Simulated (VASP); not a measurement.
# PbSe2 (I4/mcm) in VASP: a series of runs

Runs on PbSe2. Level: r2SCAN. Tasks: single point.

Everything below comes from runs of VASP 6.6.1. Logs are shortened: lines on timing, memory, paths and dates and some standing lists are left out, and cuts for length are marked.

**1. Starting point**

The structure is tetragonal, space group I4/mcm (No. 140). Conventional cell: a = 6.477 Å, b = 6.477 Å, c = 7.804 Å, α = 90.00°, β = 90.00°, γ = 90.00°. Around Pb (site symmetry 422) lie 8 Se at 3.20 Å. Around Se (site symmetry m2m) lie 1 Se at 2.38 Å.

The cell comes from a database or a generator and needn't be the stable form of this composition.

**2. Single point, r2SCAN**

The input, INCAR:

```
SYSTEM = PbSe2
PREC = Accurate
ENCUT = 550
EDIFF = 1E-6
ISMEAR = 0
SIGMA = 0.05
LREAL = .FALSE.
LASPH = .TRUE.
NELM = 100
ALGO = Normal
ISIF = 2
LWAVE = .FALSE.
LCHARG = .FALSE.
METAGGA = R2SCAN
LMIXTAU = .TRUE.
ADDGRID = .FALSE.
```

The input, KPOINTS:

```
Automatic mesh
0
G
  2 2 2
  0 0 0
```

The input, POSCAR:

```
PbSe2
1.0
   -3.2386329600      3.2386329600      3.9021962900
    3.2386329600     -3.2386329600      3.9021962900
    3.2386329600      3.2386329600     -3.9021962900
Pb Se
2 4
Direct
    0.7500000000      0.7500000000      0.0000000000
    0.2500000000      0.2500000000      0.0000000000
    0.1298167350      0.3701832650      0.5000000000
    0.8701832650      0.6298167350      0.5000000000
    0.3701832650      0.8701832650      0.2403665300
    0.6298167350      0.1298167350      0.7596334700
```

Potentials or basis: VASP PAW PBE potentials, release 64 (Pb_d, Se).

The run is started by

```sh
$ cat potpaw_PBE.64/Pb_d/POTCAR potpaw_PBE.64/Se/POTCAR > POTCAR
$ mpirun -np 1 vasp_std > vasp.out
```

OUTCAR:

```text
SYSTEM = PbSe2
   PREC = Accurate
   ENCUT = 550
   EDIFF = 1E-6
   ISMEAR = 0
   LREAL = .FALSE.
   LASPH = .TRUE.
   NELM = 100
   ISIF = 2
   METAGGA = R2SCAN

 Found      4 irreducible k-points:

 Following reciprocal coordinates:
            Coordinates               Weight
  0.000000  0.000000  0.000000      1.000000
  0.500000 -0.000000  0.000000      4.000000
  0.500000  0.500000  0.000000      2.000000
  0.500000  0.500000  0.500000      1.000000
   k-points           NKPTS =      4   k-points in BZ     NKDIM =      4   number of bands    NBANDS=     31
   number of dos      NEDOS =    301   number of ions     NIONS =      6
   total plane-waves  NPLWV = 110592
   dimension x,y,z NGX =    48 NGY =   48 NGZ =   48
   dimension x,y,z NGXF=    96 NGYF=   96 NGZF=   96
   ions per type =               2   4
   NGX,Y,Z   is equivalent  to a cutoff of  13.26, 13.26, 13.26 a.u.
   NGXF,Y,Z  is equivalent  to a cutoff of  26.52, 26.52, 26.52 a.u.
 SYSTEM =  PbSe2
   PREC   = accura    normal or accurate (medium, high low for compatibility)
   ISTART =      0    job   : 0-new  1-cont  2-samecut
   ICHARG =      2    charge: 1-file 2-atom 10-const
   ISPIN  =      1    spin polarized calculation?
   LNONCOLLINEAR =      F non collinear calculations
   LSORBIT =      F    spin-orbit coupling
   LASPH  =      T    aspherical Exc in radial PAW
   ENCUT  =  550.0 eV  40.42 Ry    6.36 a.u.  11.51 11.51 11.51*2*pi/ulx,y,z
   NELM   =    100;   NELMIN=  2; NELMDL= -5     # of ELM steps
   EDIFF  = 0.1E-05   stopping-criterion for ELM
   LREAL  =      F    real-space projection
   EDIFFG = 0.1E-04   stopping-criterion for IOM
   NSW    =      0    number of steps for IOM
   IBRION =     -1    ionic relax: 0-MD 1-quasi-New 2-CG
   NFREE  =      0    steps in history (QN), initial steepest desc. (CG)
   ISIF   =      2    stress and relaxation
   ISYM   =      2    0-nonsym 1-usesym 2-fastsym
   POTIM  = 0.5000    time-step for ionic-motion
   TEBEG  =    0.0;   TEEND  =   0.0 temperature during run
   PSTRESS=    0.0 pullay stress
   NELECT =      52.0000    total number of electrons
   NUPDOWN=      -1.0000    fix difference up-down
   EMIN   =  10.00;   EMAX   =-10.00  energy-range for DOS
   EFERMI =   0.00;   METHOD = LEGACY
   ISMEAR =     0;   SIGMA  =   0.05  broadening in eV -4-tet -1-fermi 0-gaus
   EFERMI_NEDOS =   21; number of points for ismear=-14 and -15
   IALGO  =     38    algorithm
   IMIX   =      4    mixing-type and parameters
     AMIX     =   0.40;   BMIX     =  1.00
     AMIX_MAG =   1.60;   BMIX_MAG =  1.00
  volume/ion in A,a.u.               =      27.29       184.14
  Fermi-wavevector in a.u.,A,eV,Ry     =   1.116979  2.110785 16.975208  1.247643
  Thomas-Fermi vector in A             =   2.253598
   LORBIT       =      0    0 simple, 1 ext, 2 COOP (PROOUT), +10 PAW based schemes
   METAGGA = R2SCAN    functional components
   LHFCALC =     F    Hartree Fock is set to
   AEXX    =    0.0000 exact exchange contribution
   IVDW    =     0    specifies the selected vdW correction
   LEPSILON=     F    determine dielectric tensor
   LRPA    =     F    only Hartree local field effects (RPA)
 non-spin polarized calculation
 Gauss-broadening in eV      SIGMA  =   0.05
  energy-cutoff  :      550.00
  volume of cell :      163.72
 maximum number of plane-waves:      4815
 NGX is ok and might be reduce to    48
   NGX = 23   NGY = 23   NGZ = 23

 number of electron      52.0000008 magnetization

 Free energy of the ion-electron system (eV)
  ---------------------------------------------------
  ext. energy  EPLUGINS =         0.00000000
  ---------------------------------------------------
  free energy    TOTEN  =      -171.60972742 eV

  energy without entropy =     -171.60972742  energy(sigma->0) =     -171.60972742

 E-fermi :   4.9447     XC(G=0):  -9.9983

 val. band max:        4.7214093059   @ k =   0.5000   0.5000   0.5000
 cond. band min:       5.5704992417   @ k =   0.5000  -0.0000   0.0000
 fundamental gap:      0.8490899358
 Fermi energy:         4.9447010385

 k-point     1 :       0.0000    0.0000    0.0000
  band No.  band energies     occupation
      1     -13.2620      2.00000
      2     -13.2492      2.00000
      3     -13.2492      2.00000
      4     -13.2038      2.00000
      5     -13.1784      2.00000
      6     -13.1784      2.00000
[... 23 lines left out ...]
     30       8.2252      0.00000
     31       9.0580      0.00000

 k-point     2 :       0.5000   -0.0000    0.0000
  band No.  band energies     occupation
      1     -13.2160      2.00000
      2     -13.2160      2.00000
      3     -13.2103      2.00000
      4     -13.2102      2.00000
      5     -13.2092      2.00000
      6     -13.2092      2.00000
[... 23 lines left out ...]
     30       7.4253      0.00000
     31       8.0160      0.00000

 k-point     3 :       0.5000    0.5000    0.0000
  band No.  band energies     occupation
      1     -13.2716      2.00000
      2     -13.2580      2.00000
      3     -13.2176      2.00000
      4     -13.1868      2.00000
      5     -13.1820      2.00000
      6     -13.1774      2.00000
[... 23 lines left out ...]
     30       6.8660      0.00000
     31       7.0860      0.00000

 k-point     4 :       0.5000    0.5000    0.5000
  band No.  band energies     occupation
      1     -13.2536      2.00000
      2     -13.2223      2.00000
      3     -13.2223      2.00000
      4     -13.2026      2.00000
      5     -13.1875      2.00000
      6     -13.1854      2.00000
[... 23 lines left out ...]
     30       7.2067      0.00000
     31       7.2067      0.00000

------------------------ aborting loop because EDIFF is reached ----------------------------------------

  FORCE on cell =-STRESS in cart. coord.  units (eV):
  Direction    XX          YY          ZZ          XY          YZ          ZX
  --------------------------------------------------------------------------------------
  -------------------------------------------------------------------------------------
  Total        0.8526171      0.8526171      1.8793748      0.0000000      0.0000000      0.0000000
  in kB        8.3439572      8.3439572     18.3921042      0.0000000      0.0000000      0.0000000
  external PRESSURE =      11.6933395 kB  Pullay stress =       0.0000000 kB

 VOLUME and BASIS-vectors are now :
 -----------------------------------------------------------------------------
  energy-cutoff  :      550.00
  volume of cell :      163.72
      direct lattice vectors                 reciprocal lattice vectors
    -3.238632960  3.238632960  3.902196290     0.000000000  0.154386127  0.128132970
     3.238632960 -3.238632960  3.902196290     0.154386127  0.000000000  0.128132970
     3.238632960  3.238632960 -3.902196290     0.154386127  0.154386127  0.000000000

 POSITION                                       TOTAL-FORCE (eV/Angst)
 -----------------------------------------------------------------------------------
      0.00000      0.00000      5.85329         0.000000     -0.000000      0.000000
      0.00000      0.00000      1.95110         0.000000      0.000000      0.000000
      2.39778      0.84086      0.00000         0.131047     -0.131047     -0.000000
      0.84086      2.39778      3.90220        -0.131047      0.131047      0.000000
      2.39778     -0.84086      3.90220         0.131047      0.131047      0.000000
      0.84086      4.07949      0.00000        -0.131047     -0.131047     -0.000000
 -----------------------------------------------------------------------------------
    total drift:                               -0.000000      0.000000      0.000000

  FREE ENERGIE OF THE ION-ELECTRON SYSTEM (eV)
  ---------------------------------------------------
  free  energy   TOTEN  =      -171.6097274204 eV

  energy  without entropy=     -171.6097274204  energy(sigma->0) =     -171.60972742
```

Run time: 2.4 min. Hardware: 1 thread of AMD EPYC 9R45 (Zen 5), shared host; peak memory 0.33 GiB.

These settings aren't checked as converged: the numbers below hold their error.

What came out:

```
Free energy            : -171.6097 eV
Pressure               : 1.2 GPa
Largest force          : 0.185 eV/Å
Band gap on the k mesh : 0.85 eV, indirect (least direct gap 1.60 eV)
```

Caveat: the k mesh is coarse (spacing up to 0.69 Å⁻¹), so the values aren't converged; the PAW data sets were made with another functional, which shifts forces and pressure a little; spin-orbit coupling is left out, which as a rule narrows the gap of such compounds by several tenths of an eV.

**3. Single point, r2SCAN**

INCAR is that of step 2.

KPOINTS is that of step 2.

The input, POSCAR:

```
PbSe2
1.0
   -3.2386329600      3.2386329600      3.9021962900
    3.2386329600     -3.2386329600      3.9021962900
    3.2386329600      3.2386329600     -3.9021962900
Pb Se
2 4
Direct
    0.7304110000      0.7513090000     -0.0106910000
    0.2519090000      0.2503800000     -0.0125730000
    0.1378290000      0.3876140000      0.5029130000
    0.8722050000      0.6342090000      0.5034930000
    0.3624380000      0.8833170000      0.2521630000
    0.6218500000      0.1340620000      0.7621160000
```

Potentials or basis: VASP PAW PBE potentials, release 64 (Pb_d, Se).

The run is started by

```sh
$ cat potpaw_PBE.64/Pb_d/POTCAR potpaw_PBE.64/Se/POTCAR > POTCAR
$ mpirun -np 1 vasp_std > vasp.out
```

It took 4.5 min on 1 thread of AMD EPYC 9R45 (Zen 5), shared host; peak memory 0.32 GiB.

These settings aren't checked as converged: the numbers below hold their error.

Results:

| Quantity | Value |
| --- | --- |
| Free energy | -171.5888 eV |
| Pressure | 1.7 GPa |
| Largest force | 0.393 eV/Å |
| Band gap on the k mesh | 0.85 eV, indirect (least direct gap 1.54 eV) |

Caveat: the k mesh is coarse (spacing up to 0.69 Å⁻¹), so the values aren't converged; the PAW data sets were made with another functional, which shifts forces and pressure a little; spin-orbit coupling is left out, which as a rule narrows the gap of such compounds by several tenths of an eV.

**4. Single point, r2SCAN**

Edit INCAR of step 3 so:

```diff
@@ -2,3 +2,3 @@
 PREC = Accurate
-ENCUT = 550
+ENCUT = 250
 EDIFF = 1E-6
```

The input, KPOINTS:

```
Automatic mesh
0
G
  3 3 3
  0 0 0
```

The input, POSCAR:

```
PbSe2
1.0
   -3.2386329600      3.2386329600      3.9021962900
    3.2386329600     -3.2386329600      3.9021962900
    3.2386329600      3.2386329600     -3.9021962900
Pb Se
2 4
Direct
    0.7500000000      0.7500000000      0.0000000000
    0.2500000000      0.2500000000      0.0000000000
    0.1298167350      0.3701832650      0.5000000000
    0.8701832650      0.6298167350      0.5000000000
    0.3701832650      0.8701832650      0.2403665300
    0.6298167350      0.1298167350      0.7596334700
```

The run is started by

```sh
$ cat potpaw_PBE.64/Pb_d/POTCAR potpaw_PBE.64/Se/POTCAR > POTCAR
$ mpirun -np 1 vasp_std > vasp.out
```

Wall time 74 s (1 thread of AMD EPYC 9R45 (Zen 5), shared host); peak memory 0.15 GiB.

The run converged, but some of its settings lie outside the range that counts as converged, so its numbers aren't taken as properties of the crystal.

What came out:

* Free energy: -172.2782 eV
* Largest force: 0.014 eV/Å
* Band gap on the k mesh: 0.71 eV, indirect (least direct gap 1.24 eV)

Caveat: the k mesh is coarse (spacing up to 0.46 Å⁻¹), so the values aren't converged; the cutoff is under 1.25 times the usual one of these potentials, so pressure, stress and relaxed cells hold a basis-set (Pulay) error; the PAW data sets were made with another functional, which shifts forces and pressure a little; spin-orbit coupling is left out, which as a rule narrows the gap of such compounds by several tenths of an eV; an odd mesh through Γ misses points on the zone boundary, where band edges often lie.

**5. Single point, r2SCAN**

INCAR is that of step 4.

KPOINTS is that of step 4.

The input, POSCAR:

```
PbSe2
1.0
   -3.2386329600      3.2386329600      3.9021962900
    3.2386329600     -3.2386329600      3.9021962900
    3.2386329600      3.2386329600     -3.9021962900
Pb Se
2 4
Direct
    0.7304110000      0.7513090000     -0.0106910000
    0.2519090000      0.2503800000     -0.0125730000
    0.1378290000      0.3876140000      0.5029130000
    0.8722050000      0.6342090000      0.5034930000
    0.3624380000      0.8833170000      0.2521630000
    0.6218500000      0.1340620000      0.7621160000
```

The run is started by

```sh
$ cat potpaw_PBE.64/Pb_d/POTCAR potpaw_PBE.64/Se/POTCAR > POTCAR
$ mpirun -np 1 vasp_std > vasp.out
```

It took 1.9 min on 1 thread of AMD EPYC 9R45 (Zen 5), shared host; peak memory 0.16 GiB.

The run converged, but some of its settings lie outside the range that counts as converged, so its numbers aren't taken as properties of the crystal.

What came out:

```yaml
Free_energy: -172.2357 eV
Largest_force: 0.518 eV/Å
Band_gap_on_the_k_mesh: 0.72 eV, indirect (least direct gap 1.24 eV)
```

Caveat: the k mesh is coarse (spacing up to 0.46 Å⁻¹), so the values aren't converged; the cutoff is under 1.25 times the usual one of these potentials, so pressure, stress and relaxed cells hold a basis-set (Pulay) error; the PAW data sets were made with another functional, which shifts forces and pressure a little; spin-orbit coupling is left out, which as a rule narrows the gap of such compounds by several tenths of an eV; an odd mesh through Γ misses points on the zone boundary, where band edges often lie.
